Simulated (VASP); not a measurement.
# Sb (Pm-3m) in VASP: notebook

Aim: see how the results for Sb move with the level of theory and the settings. Levels: PBE+D2, PBEsol. Tasks: equation of state.

Program: VASP 6.6.1. These are calculated values, not measurements. Logs are shortened: lines on timing, memory, paths and dates and some standing lists are left out, and cuts for length are marked.

## (1) The crystal as given

The structure is cubic, space group Pm-3m (No. 221). The conventional cell has a = 3.160 Å, b = 3.160 Å, c = 3.160 Å, α = 90.00°, β = 90.00°, γ = 90.00°. Sb (site symmetry m-3m) is surrounded by 6 Sb at 3.16 Å.

This isn't the form of Sb at room conditions, which is rhombohedral.

## (2) Equation of state, PBE+D2

Input file run.py:

```python
from ase.calculators.vasp import Vasp
from ase.eos import EquationOfState
from ase.io import Trajectory
from ase.spacegroup import crystal
from ase.units import GPa

atoms = crystal(
    ['Sb'],
    basis=[[0.0, 0.0, 0.0]],
    spacegroup=221,
    setting=1,
    cellpar=[3.16, 3.16, 3.16, 90.0, 90.0, 90.0],
    primitive_cell=True,
)
calc = Vasp(
    directory='calc',
    xc='pbe',
    pp='PBE',
    setups='recommended',
    prec='Accurate',
    encut=600,
    ediff=1e-07,
    ismear=-1,
    sigma=0.01,
    lreal=False,
    lasph=True,
    nelm=100,
    algo='Fast',
    isif=2,
    lwave=False,
    lcharg=False,
    ivdw=1,
    kpts=[8, 8, 8],
    gamma=True,
)
atoms.calc = calc
cell = atoms.cell.copy()
volumes, energies = [], []
traj = Trajectory('eos.traj', 'w')
for x in [0.94, 0.96, 0.98, 1.0, 1.02, 1.04, 1.06]:
    atoms.set_cell(cell * x ** (1 / 3), scale_atoms=True)
    volumes.append(atoms.get_volume())
    energies.append(atoms.get_potential_energy())
    traj.write(atoms)
    print(f'{x:5.2f} {volumes[-1]:12.5f} {energies[-1]:14.6f}')

v0, e0, B = EquationOfState(volumes, energies, eos='vinet').fit()
print(f'V0 = {v0:.4f} A^3, E0 = {e0:.6f} eV, B = {B / GPa:.2f} GPa')
```

Potentials or basis: VASP PAW PBE potentials, release 64 (Sb).

The run is started by

```
python run.py
```

Log:

```text
0.94     29.66123      -4.498716
 0.96     30.29232      -4.487375
 0.98     30.92341      -4.472165
 1.00     31.55450      -4.453611
 1.02     32.18559      -4.432159
 1.04     32.81668      -4.408214
 1.06     33.44777      -4.382124
<dir> UserWarning: The minimum volume of your fit is not in your volumes.  You may not have a minimum in your dataset!
  warnings.warn(
V0 = 28.5073 A^3, E0 = -4.507504 eV, B = 65.40 GPa
```

OUTCAR:

```text
ENCUT = 600.000000
   EDIFF = 1.00e-07
   GGA = PE
   PREC = Accurate
   ISIF = 2
   ISMEAR = -1
   NELM = 100
   IVDW = 1
   LASPH = .TRUE.
   LREAL = .FALSE.
  IVDW =   1

 ion  position               nearest neighbor table
   1  0.000  0.000  0.000-

  LATTYP: Found a simple cubic cell.
 ALAT       =     3.2219765189

  Lattice vectors:

 A1 = (   3.2219765189,   0.0000000000,   0.0000000000)
 A2 = (   0.0000000000,   3.2219765189,   0.0000000000)
 A3 = (   0.0000000000,   0.0000000000,   3.2219765189)

Analysis of symmetry for initial positions (statically):
=====================================================================
 Subroutine PRICEL returns:
 Original cell was already a primitive cell.

 Routine SETGRP: Setting up the symmetry group for a
 simple cubic supercell.

 Subroutine GETGRP returns: Found 48 space group operations
 (whereof 48 operations were pure point group operations)
 out of a pool of 48 trial point group operations.

The static configuration has the point symmetry O_h .

Analysis of symmetry for dynamics (positions and initial velocities):
=====================================================================
 Subroutine PRICEL returns:
 Original cell was already a primitive cell.

 Routine SETGRP: Setting up the symmetry group for a
 simple cubic supercell.

 Subroutine GETGRP returns: Found 48 space group operations
 (whereof 48 operations were pure point group operations)
 out of a pool of 48 trial point group operations.

The dynamic configuration has the point symmetry O_h .

 Subroutine INISYM returns: Found 48 space group operations
 (whereof 48 operations are pure point group operations),
 and found     1 'primitive' translations

----------------------------------------------------------------------------------------

                                     Primitive cell

  volume of cell :      33.4478

  direct lattice vectors                    reciprocal lattice vectors
     3.221976519  0.000000000  0.000000000     0.310368494  0.000000000  0.000000000
     0.000000000  3.221976519  0.000000000     0.000000000  0.310368494  0.000000000
     0.000000000  0.000000000  3.221976519     0.000000000  0.000000000  0.310368494

  length of vectors
     3.221976519  3.221976519  3.221976519     0.310368494  0.310368494  0.310368494

  position of ions in fractional coordinates (direct lattice)
     0.000000000  0.000000000  0.000000000

  ion indices of the primitive-cell ions
   primitive index   ion index
                 1           1

----------------------------------------------------------------------------------------

 KPOINTS: KPOINTS created by Atomic Simulation Env

Automatic generation of k-mesh.
 Grid dimensions read from file:
 generate k-points for:    8    8    8

 Generating k-lattice:

  Cartesian coordinates                     Fractional coordinates (reciprocal lattice)
     0.038796062  0.000000000  0.000000000     0.125000000  0.000000000  0.000000000
     0.000000000  0.038796062  0.000000000     0.000000000  0.125000000  0.000000000
     0.000000000  0.000000000  0.038796062     0.000000000  0.000000000  0.125000000

  Length of vectors
     0.038796062  0.038796062  0.038796062

  Shift w.r.t. Gamma in fractional coordinates (k-lattice)
     0.000000000  0.000000000  0.000000000

 Subroutine IBZKPT returns following result:
 ===========================================

 Found     35 irreducible k-points:

 Following reciprocal coordinates:
            Coordinates               Weight
  0.000000  0.000000  0.000000      1.000000
  0.125000  0.000000  0.000000      6.000000
  0.250000  0.000000  0.000000      6.000000
  0.375000  0.000000  0.000000      6.000000
  0.500000  0.000000  0.000000      3.000000
  0.125000  0.125000  0.000000     12.000000
[... 16 lines left out ...]
  0.375000  0.375000  0.125000     24.000000
  0.500000  0.375000  0.125000     24.000000
 [... further k-points ...]
   k-points           NKPTS =     35   k-points in BZ     NKDIM =     35   number of bands    NBANDS=      6
   number of dos      NEDOS =    301   number of ions     NIONS =      1
   total plane-waves  NPLWV =  21952
   dimension x,y,z NGX =    28 NGY =   28 NGZ =   28
   dimension x,y,z NGXF=    56 NGYF=   56 NGZF=   56
   ions per type =               1
   NGX,Y,Z   is equivalent  to a cutoff of  14.45, 14.45, 14.45 a.u.
   NGXF,Y,Z  is equivalent  to a cutoff of  28.89, 28.89, 28.89 a.u.
 SYSTEM =  unknown system
   PREC   = accura    normal or accurate (medium, high low for compatibility)
   ISTART =      0    job   : 0-new  1-cont  2-samecut
   ICHARG =      2    charge: 1-file 2-atom 10-const
   ISPIN  =      1    spin polarized calculation?
   LNONCOLLINEAR =      F non collinear calculations
   LSORBIT =      F    spin-orbit coupling
   LASPH  =      T    aspherical Exc in radial PAW
   ENCUT  =  600.0 eV  44.10 Ry    6.64 a.u.   6.44  6.44  6.44*2*pi/ulx,y,z
   NELM   =    100;   NELMIN=  2; NELMDL=  0     # of ELM steps
   EDIFF  = 0.1E-06   stopping-criterion for ELM
   LREAL  =      F    real-space projection
   EDIFFG = 0.1E-05   stopping-criterion for IOM
   NSW    =      0    number of steps for IOM
   IBRION =     -1    ionic relax: 0-MD 1-quasi-New 2-CG
   NFREE  =      0    steps in history (QN), initial steepest desc. (CG)
   ISIF   =      2    stress and relaxation
   ISYM   =      2    0-nonsym 1-usesym 2-fastsym
   POTIM  = 0.5000    time-step for ionic-motion
   TEBEG  =    0.0;   TEEND  =   0.0 temperature during run
   PSTRESS=    0.0 pullay stress
   NELECT =       5.0000    total number of electrons
   NUPDOWN=      -1.0000    fix difference up-down
   EMIN   =  10.00;   EMAX   =-10.00  energy-range for DOS
   EFERMI =   0.00;   METHOD = LEGACY
   ISMEAR =    -1;   SIGMA  =   0.01  broadening in eV -4-tet -1-fermi 0-gaus
   EFERMI_NEDOS =   21; number of points for ismear=-14 and -15
   IALGO  =     68    algorithm
   IMIX   =      4    mixing-type and parameters
     AMIX     =   0.40;   BMIX     =  1.00
     AMIX_MAG =   1.60;   BMIX_MAG =  1.00
  volume/ion in A,a.u.               =      33.45       225.72
  Fermi-wavevector in a.u.,A,eV,Ry     =   0.868845  1.641880 10.270932  0.754892
  Thomas-Fermi vector in A             =   1.987582
   LORBIT       =      0    0 simple, 1 ext, 2 COOP (PROOUT), +10 PAW based schemes
   GGA     = PE    functional components
   LHFCALC =     F    Hartree Fock is set to
   AEXX    =    0.0000 exact exchange contribution
   IVDW    =     1    specifies the selected vdW correction
   LEPSILON=     F    determine dielectric tensor
   LRPA    =     F    only Hartree local field effects (RPA)
 non-spin polarized calculation
 RMM-DIIS sequential band-by-band and
  energy-cutoff  :      600.00
  volume of cell :       33.45
 maximum number of plane-waves:      1141
 NGX is ok and might be reduce to    28
   NGX = 13   NGY = 13   NGZ = 13

 number of electron       5.0000000 magnetization

 Free energy of the ion-electron system (eV)
  ---------------------------------------------------
  ext. energy  EPLUGINS =         0.00000000
  ---------------------------------------------------
  free energy    TOTEN  =        -4.02209584 eV

  energy without entropy =       -4.02080271  energy(sigma->0) =       -4.02144927

 E-fermi :   5.7166     XC(G=0):  -9.1459

 val. band max:        5.7149550278   @ k =   0.3750   0.2500   0.1250
 cond. band min:       5.8758669897   @ k =   0.2500   0.2500   0.2500
 fundamental gap:      0.1609119619
 Fermi energy:         5.7166255680

 k-point     1 :       0.0000    0.0000    0.0000
  band No.  band energies     occupation
      1      -5.7991      2.00000
      2       8.7411      0.00000
      3       8.7411      0.00000
      4       8.7411      0.00000
      5      12.5852      0.00000
      6      12.5852      0.00000

 k-point     2 :       0.1250    0.0000    0.0000
  band No.  band energies     occupation
      1      -5.6007      2.00000
      2       6.7961      0.00000
      3       8.9290      0.00000
      4       8.9290      0.00000
      5      12.7537      0.00000
      6      13.2283      0.00000
[... 190 lines left out ...]
 k-point    24 :       0.5000    0.3750    0.1250
  band No.  band energies     occupation
      1      -1.9690      2.00000
      2       2.5312      2.00000
      3       3.8886      2.00000
      4       9.3389      0.00000
      5      10.0372      0.00000
      6      15.2752      0.00000

 [... further k-points ...]

------------------------ aborting loop because EDIFF is reached ----------------------------------------

  DFT-D2 method for vdW energy calculation

  Number of pair interactions contributing to vdW energy:   15514

  Edisp (eV):   -0.36068

  FORCE on cell =-STRESS in cart. coord.  units (eV):
  Direction    XX          YY          ZZ          XY          YZ          ZX
  --------------------------------------------------------------------------------------
  -------------------------------------------------------------------------------------
  Total      -1.43410    -1.43410    -1.43410     0.00000     0.00000     0.00000
  in kB     -68.69476   -68.69476   -68.69476     0.00000     0.00000     0.00000
  external pressure =      -68.69 kB  Pullay stress =        0.00 kB

 VOLUME and BASIS-vectors are now :
 -----------------------------------------------------------------------------
  energy-cutoff  :      600.00
  volume of cell :       33.45
      direct lattice vectors                 reciprocal lattice vectors
     3.221976519  0.000000000  0.000000000     0.310368494  0.000000000  0.000000000
     0.000000000  3.221976519  0.000000000     0.000000000  0.310368494  0.000000000
     0.000000000  0.000000000  3.221976519     0.000000000  0.000000000  0.310368494

 POSITION                                       TOTAL-FORCE (eV/Angst)
 -----------------------------------------------------------------------------------
      0.00000      0.00000      0.00000         0.000000      0.000000      0.000000
 -----------------------------------------------------------------------------------
    total drift:                               -0.000000      0.000000      0.000000

  FREE ENERGIE OF THE ION-ELECTRON SYSTEM (eV)
  ---------------------------------------------------
  free  energy   TOTEN  =        -4.3827710338 eV

  energy  without entropy=       -4.3814779000  energy(sigma->0) =       -4.38212447
```

INCAR:

```text
ENCUT = 600.000000
SIGMA = 0.010000
EDIFF = 1.00e-07
ALGO = Fast
GGA = PE
PREC = Accurate
ISIF = 2
ISMEAR = -1
NELM = 100
IVDW = 1
LASPH = .TRUE.
LCHARG = .FALSE.
LWAVE = .FALSE.
LREAL = .FALSE.
```

It took 95 s on 1 thread of AMD EPYC 7R43 (Zen 3), shared host; peak memory 0.11 GiB.

What came out:

| Quantity | Value |
| --- | --- |
| Equilibrium volume | 28.52 Å³/atom (rough: see the caveat) |
| Bulk modulus | 66 GPa (rough) |

Energy against volume, from the lowest point:
```csv
volume (Å³/atom),energy (meV/atom)
29.661,0.00
30.292,11.34
30.923,26.55
31.554,45.10
32.186,66.56
32.817,90.50
33.448,116.59
```

Caveat: the minimum lies near or beyond the end of the volumes run. Spin-orbit coupling is left out, which matters for the levels of Sb.

(Continued in part 2 of 2.)
